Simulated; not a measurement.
The system is Cd2TeSe.

```
CELL_PARAMETERS angstrom
2.24724 1.29744 7.33187
-2.24724 1.29744 7.33187
0.00000 -2.59489 7.33187
ATOMIC_POSITIONS crystal
Te 0.37597 0.37597 0.37597
Cd 0.50498 0.50498 0.50498
Cd 0.99496 0.99496 0.99496
Se 0.87408 0.87408 0.87408
```

The cell comes from a database or a generator and needn't be the stable form of this composition.

- Program: an electronic-structure code
- Task: single point
- Functional: PBE
- Potentials or basis: built-in PAW
- Cutoff: 420 eV (not typed: the program's choice for these potentials)
- k mesh: 7 × 7 × 7
- Occupations: fermi-dirac, width 0.05 eV
- Spin: no spin polarisation

On this cell: pressure 1.1 GPa; largest force 0.020 eV/Å; band gap on the k mesh 0.22 eV, direct.

The same run follows on a disturbed copy (atoms moved at random, drawn with an rms of 0.05 Å):

```
Te Cd Se
1.0
     2.24724    1.29744    7.33187
    -2.24724    1.29744    7.33187
     0.00000   -2.59489    7.33187
Te Cd Se
1 2 1
Direct
  0.36514 0.38276 0.38091
  0.51499 0.50147 0.50200
  0.00681 0.98974 0.98849
  0.87330 0.88044 0.87304
```

Task: What changes?

Result: The energy moves by +6.1 meV/atom; pressure 1.2 GPa; largest force 0.408 eV/Å; band gap on the k mesh 0.13 eV, direct.

Forces in eV/Å, atoms in the order of the input:
```
Te   0.330  0.189  0.150
Cd  -0.166 -0.012 -0.079
Cd  -0.316 -0.174  0.102
Se   0.152 -0.003 -0.173
```

Stress tensor (GPa, compression positive):
```
 0.87 -0.68  0.48
-0.68  1.44  0.20
 0.48  0.20  1.32
```

Caveats: odd divisions of the mesh miss points on the zone boundary, where band edges often lie, so the gap on the mesh can be too wide; spin-orbit coupling is left out, which moves the levels of the heavy elements.

A k mesh can miss the band edges.

Timing: of two timed runs behind this (PBE single point; inputs of 4 atoms), the shorter took 12 s of wall time and the longer 44 s, on 2 threads of Arm Neoverse V1. Launch command: `dft run input.yaml --threads 2 --pin off --max-ram 5120MiB --backend cpu --events-out ev --progress --plain --runs-dir out`. The hosts were shared with other jobs. The program was a development build.
